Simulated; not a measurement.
Fixed-spin-moment curve of TlCrTe₂ (P-3m1)

```
Cr Tl Te
1.0
     4.10983    0.00000    0.00000
    -2.05492    3.55922    0.00000
     0.00000    0.00000    7.94888
Cr Tl Te
1 1 2
Direct
  0.00000 0.00000 0.50000
  0.00000 0.00000 0.00000
  0.66667 0.33333 0.68330
  0.33333 0.66667 0.31670
```

The geometry is a structure from the Materials Project, held fixed and not relaxed.

Settings: PBE, 8×8×4 k mesh, Fermi–Dirac smearing of 0.1 eV. PAW means the program on its default frozen-core files; LAPW is all-electron LAPW. Site moments are integrated in spheres about the atoms, whose radii differ between the methods. Start moments of the first PAW run (μB): Cr1 3.

The total moment M of the cell is held by giving each spin its own Fermi level. Half their difference over μB is the field that would hold M, so μB·B = dF/dM. Energies count from each method's free run. The held moment starts on the atoms that carry the free run's moments.

The free PAW run: Site moments (μB): Cr1 3.11, Tl2 -0.01, Te3 -0.12, Te4 -0.12. Cell moment 3.05 μB.

```tsv
M (μB/cell)	ΔF PAW (meV/cell)	ΔF LAPW (meV/cell)	B, PAW (T)	largest site moment, PAW (μB)	pressure, PAW (GPa)
0.00	+1335.8	–	–	0.00	-3.5
2.04	+439.0	–	-11135	2.59	-1.7
2.74	+62.7	–	-6054	3.00	?
3.35	+60.0	+60.8	+5965	3.17	0.0
3.81	+294.1	+296.4	+11293	3.29	0.3
4.57	+892.6	–	?	3.48	1.3
```

Problem. Give the missing entry: row "2.74", column "pressure, PAW (GPa)".

Solution. -0.6.

Problem. Give the missing entry: row "4.57", column "B, PAW (T)".

Solution. +15544.

Against an unpolarised PAW run, spin polarisation gains 333.9 meV per atom; the pressure goes from -3.5 to -0.1 GPa, the usual magnetovolume effect: the magnetic state wants the larger volume.

Problem. Fit ΔF = E₀ + a₂M² + a₄M⁴ to the PAW points up to M = 3.81 μB, leaving out M = 2.74. What does the fit give, and how well does it predict the point left out?

Solution. E₀ = +1328.2 meV, a₂ = -265.50 meV/μB², a₄ = +13.432 meV/μB⁴, with a worst miss of 19.7 meV. At M = 2.74 it gives +92.0 meV against the computed +62.7. Since a₂ < 0 the minimum lies at M₀ = √(−a₂/2a₄) = 3.14 μB, against 3.05 μB from the free run.

Problem. Check μB·B = dF/dM between M = 3.81 and 4.57 μB with the PAW numbers.

Solution. ΔF/ΔM = +598.5 meV / 0.76 = +787.5 meV per μB, which is +13605 T with μB = 0.05788 meV/T. The mean of the two holding fields is +13418 T. The slope equals the mean of B over the step, so the two agree where B(M) is nearly straight between its ends, and here they lie within a tenth of each other.

Separate runs put a uniform field on the spins (g = 2):

| field (T) | M PAW (μB/cell) | M LAPW (μB/cell) |
| --- | --- | --- |
| 300 | 3.058 | 3.057 |
| 600 | 3.068 | 3.067 |

The rows needn't lie on one branch: at M = 0 the run is unmagnetised, so slopes across such rows needn't follow B.

The runs typed with the search for lower states off end where their start leads. Spin–orbit coupling is left out although heavy atoms are present. The magnetic state is the one that this cell and start allow. It needn't be the compound's measured order, which may need a larger cell or be absent. Left out because they may lie on a higher state: PAW, total moment held at 1.01 μB; LAPW, total moment held at 1.01 μB; AE-PAW, total moment held at 1.01 μB.

Cost: 15 timed runs behind this (inputs of 4 atoms) took 4.6 to 84 s of wall time each (median 9.8 s), on 2 threads of Arm Neoverse V2. Launch command: `dft run input.yaml --threads 2 --pin off --max-ram 6144MiB --backend cpu --events-out ev --progress --plain --runs-dir out`. The hosts were shared, so the times are rough. The program was a development build.
